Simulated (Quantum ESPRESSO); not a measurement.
A run of Quantum ESPRESSO 7.5:

pw.in

```
&CONTROL
  calculation = 'scf'
  prefix = 'pwscf'
  outdir = './tmp'
  pseudo_dir = './pseudo'
  tprnfor = .true.
  tstress = .true.
  disk_io = 'low'
  verbosity = 'high'
/
&SYSTEM
  ibrav = 0
  nat = 4
  ntyp = 2
  ecutwfc = 59
  nbnd = 25
  input_dft = 'vdw-df'
  occupations = 'smearing'
  smearing = 'mv'
  degauss = 0.00734986
  tot_charge = -0.5
/
&ELECTRONS
  conv_thr = 8d-10
  electron_maxstep = 120
  mixing_beta = 0.5
  diagonalization = 'rmm-davidson'
/
ATOMIC_SPECIES
Zr    91.2240 40_Zr_12_2.0_2.5_pbe_n_v1.0.upf
P     30.9738 15_P_5_1.8_1.9_pbe_n_v1.0.upf
CELL_PARAMETERS angstrom
   0.0000000000   -2.6350000000   -2.6350000000
   0.0000000000    2.6350000000   -2.6350000000
   5.2700000000    0.0000000000    0.0000000000
ATOMIC_POSITIONS crystal
Zr     0.3959532500    0.5242528800    0.5051241600
Zr     0.1040467500    0.9757471200    0.9948758400
P      0.5861540100    0.5235665900    0.9756538700
P      0.9138459900    0.9764334100    0.5243461300
K_POINTS automatic
7 7 5 0 0 0
```

Contents of pp_density.in:

```
&INPUTPP
  prefix = 'pwscf'
  outdir = './tmp'
  filplot = 'density.dat'
  plot_num = 0
/
&PLOT
  nfile = 1
  filepp(1) = 'density.dat'
  iflag = 3
  output_format = 6
  fileout = 'density.cube'
/
```

File pp_potential.in:

```
&INPUTPP
  prefix = 'pwscf'
  outdir = './tmp'
  filplot = 'potential.dat'
  plot_num = 11
/
&PLOT
  nfile = 1
  filepp(1) = 'potential.dat'
  iflag = 3
  output_format = 6
  fileout = 'potential.cube'
/
```

pp_elf.in

```
&INPUTPP
  prefix = 'pwscf'
  outdir = './tmp'
  filplot = 'elf.dat'
  plot_num = 8
/
&PLOT
  nfile = 1
  filepp(1) = 'elf.dat'
  iflag = 3
  output_format = 6
  fileout = 'elf.cube'
/
```

Potentials or basis: SPMS 1.0 PBE.

Command:

```console
$ OMP_NUM_THREADS=1 pw.x -in pw.in > pw.out
$ OMP_NUM_THREADS=1 pp.x -in pp_density.in > pp_density.out
$ OMP_NUM_THREADS=1 pp.x -in pp_potential.in > pp_potential.out
$ OMP_NUM_THREADS=1 pp.x -in pp_elf.in > pp_elf.out
```

Hardware: 1 thread of AMD EPYC 9R14 (Zen 4), on a shared host.

Q: How long does it take, and how much memory?

A: Run time: 6.3 min on 1 thread of AMD EPYC 9R14 (Zen 4), on a shared host, peak memory 0.28 GiB. Counts: scf iterations 10, k pools 1, bands 25, k points 123, g dense 30149.
